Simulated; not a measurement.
Crystal: EuN.

```
Eu N
1.0
     0.00000    2.50700    2.50700
     2.50700    0.00000    2.50700
     2.50700    2.50700    0.00000
Eu N
1 1
Cartesian
  0.0000 0.0000 0.0000
  2.5070 2.5070 2.5070
```

* Program: an electronic-structure code
* Task: relaxation of cell and atoms
* Functional: PBE
* Potentials or basis: all-electron LAPW, scalar-relativistic
* Basis error allowed: 0.001 eV/atom
* k mesh: 7 × 7 × 7
* Occupations: fermi-dirac, width 0.05 eV
* Spin: collinear spin, ferromagnetic start
* Starting moments: [7.0, 0.0] μB
* Hubbard terms: Eu f U = 8 eV

At the start: volume 15.76 Å³/atom.

**Question.** Where does the relaxation end?

**Answer.** Over 6 steps the energy falls by 76.3 meV/atom and the volume is 17.86 Å³/atom (+13.4 %); space group Fm-3m (No. 225, to 0.05 Å); moment 6.00 μB per cell.

The path:
| step | energy change (eV) | largest force (eV/Å) | volume (Å³) |
| --- | --- | --- | --- |
| 1 | 0.0000 | 0.0000 | 31.51 |
| 2 | -0.1499 | 0.0000 | 36.35 |
| 3 | -0.1524 | 0.0000 | 35.85 |
| 4 | -0.1525 | 0.0000 | 35.73 |
| 5 | -0.1525 | 0.0000 | 35.73 |
| 6 | -0.1525 | 0.0000 | 35.73 |

Final structure:
```xyz
2
Lattice="0.0000 2.6141 2.6141 2.6141 0.0000 2.6141 2.6141 2.6141 0.0000" Properties=species:S:1:pos:R:3 pbc="T T T"
Eu    0.0000    0.0000    0.0000
N     2.6141    2.6141    2.6141
```

Caveat: the k mesh is thin for a metal, which can move the energy by tens of meV per atom; the magnetic state may not be the lowest; an open f shell can end in a state above the lowest; U is the effective U less J, on atomic orbitals that reach past the spheres; a cell with one magnetic atom can't hold antiferromagnetic order, which such compounds often take.

The PBE+U cell relaxation behind this (2 atoms in its input) took 79 s on 2 threads of Arm Neoverse V1, with a peak memory of 0.48 GiB. Command: `dft run input.yaml --threads 2 --pin off --max-ram 6144MiB --backend cpu --events-out ev --progress --plain --runs-dir out`. The host was shared, and the program was a development build.
